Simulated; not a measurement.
MgIr: what symmetry allows forces and stress to be

```yaml
crystal:
  lattice:
    - [4.58464, 0.00000, 0.00000]
    - [0.00000, 3.04530, 0.00000]
    - [0.00000, 0.00000, 4.06710]
  atoms:
    - { symbol: Mg, position: [0.75000, 0.50000, 0.76669] }
    - { symbol: Mg, position: [0.25000, 0.50000, 0.22672] }
    - { symbol: Ir, position: [0.25000, 0.00000, 0.71742] }
    - { symbol: Ir, position: [0.75000, 0.00000, 0.28918] }
```

The calculation used an electronic-structure code, DFT PBE, scalar-relativistic, plane waves, PAW.

Plane waves to 420 eV, a k mesh through Γ of 10×14×10 on the computed 4-atom cell and Gaussian smearing (0.10 eV); no spin polarisation.

This distorted cell has space group Pmm2, with 4 operations.

Q: Without a calculation: in which directions can each atom feel a force?

A: A force must be left unchanged by every operation that keeps its atom in place, so it lies in the space that those operations leave fixed. Atoms that the group maps onto each other feel forces of one size.
```tsv
atom	site symmetry	operations at the site	equivalent to atom	allowed force (Cartesian)
Mg1	mm2	4	1	along (0.00, 0.00, 1.00)
Mg2	mm2	4	2	along (0.00, 0.00, 1.00)
Ir3	mm2	4	3	along (0.00, 0.00, 1.00)
Ir4	mm2	4	4	along (0.00, 0.00, 1.00)
```

That leaves 4 independent force components of 12, tied by 1 condition that the forces sum to zero, so 3 remain. A relaxation in this cell that keeps the symmetry moves the atoms in these directions alone.

Q: And the stress tensor?

A: It must be invariant under the point group, which leaves 3 independent components: yz, xz, xy vanish.

Q: Do the computed values obey this?

A: Yes. Forces (eV/Å):
```
Mg1  0.000  0.000  1.078
Mg2  0.000  0.000 -0.382
Ir3  0.000  0.000  0.632
Ir4  0.000  0.000 -1.328
```

Stress (GPa, compression positive, xx yy zz yz xz xy): -1.70 15.81 27.72 0.00 0.00 0.00. The program imposes the same operations on density, forces and stress, so this confirms the analysis and is no independent test of the calculation.

Spin–orbit coupling is left out, which can shift energies with elements as heavy as these.

Time and hardware: the PBE single point behind this (4 atoms in its input) took 24 s on one thread (processor not recorded). The program was a development build.
